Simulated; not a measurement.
Computed properties of Ag2F

```yaml
crystal:
  lattice:
    - [2.99510, 0.00000, 0.00000]
    - [-1.49755, 2.59383, 0.00000]
    - [0.00000, 0.00000, 5.72564]
  atoms:
    - { symbol: Ag, position: [0.33333, 0.66667, 0.69340] }
    - { symbol: Ag, position: [0.66667, 0.33333, 0.30660] }
    - { symbol: F, position: [0.00000, 0.00000, 0.00000] }
```

Atoms are numbered in the order listed.

The conventional cell has a = 2.995 Å, b = 2.995 Å, c = 5.726 Å, α = 90.00°, β = 90.00°, γ = 120.00°. Ag (atom 1) is surrounded by 3 F at 2.46 Å and 3 Ag at 2.81 Å. F (atom 3) has 6 Ag at 2.46 Å as nearest neighbours.

Structure from Materials Project entry mp-1391 (possibly hypothetical), not relaxed further.

Methods: DFT, r2SCAN, all-electron LAPW, scalar-relativistic; DFT, r2SCAN, PAW with the program's default frozen-core files, scalar-relativistic.

For LAPW: a Γ-centred 16×16×7 k mesh, Fermi–Dirac smearing of 0.03 eV, basis error target 0.5 meV/atom, no spin polarisation. PAW takes a cutoff of 500 eV at this cell (files made with PBE, cores remade for this functional). The runs share mesh, smearing and spin set-up. Values come from LAPW unless marked.

```yaml
Pressure_at_this_cell: -0.02 GPa
Volume_per_atom: 14.83 Å³
```

Problem. Stress xx, yy, zz (compression positive): what does the calculation give?

Solution. 0.02, 0.02, -0.09 GPa.

Problem. Predict this quantity. Density of states at the Fermi level (0.2 eV bin).

Solution. 0.33 states/eV per cell.

Problem. Bader charges (from the PAW run): what does the calculation give?

Solution. Ag1 +0.37, F3 -0.75 e.

Problem. Give the computed value. Largest force.

Solution. 0.009 eV/Å on Ag1.

Problem. Give the computed value. Band gap.

Solution. none: with an odd electron count and no spin polarisation the bands can't all be full, a metal in this set-up (spin order or a larger cell could open a gap).

Problem. Give the computed value. Löwdin charges (with 0.18 e of the cell spilling out of the atomic basis, so their sizes and signs hang on that basis).

Solution. Ag1 0.44, F3 -0.69 e.

Of two timed runs behind this (inputs of 3 atoms), the shorter took 48 s of wall time and the longer 2.4 min, on one thread of Intel Xeon Platinum 8259CL (Skylake/Cascade Lake). Launch command: `dft run input.yaml --threads 1 --pin off --max-ram 4096MiB --backend cpu --events-out ev --progress --plain --runs-dir out`. The hosts were shared, and the program was a development build.
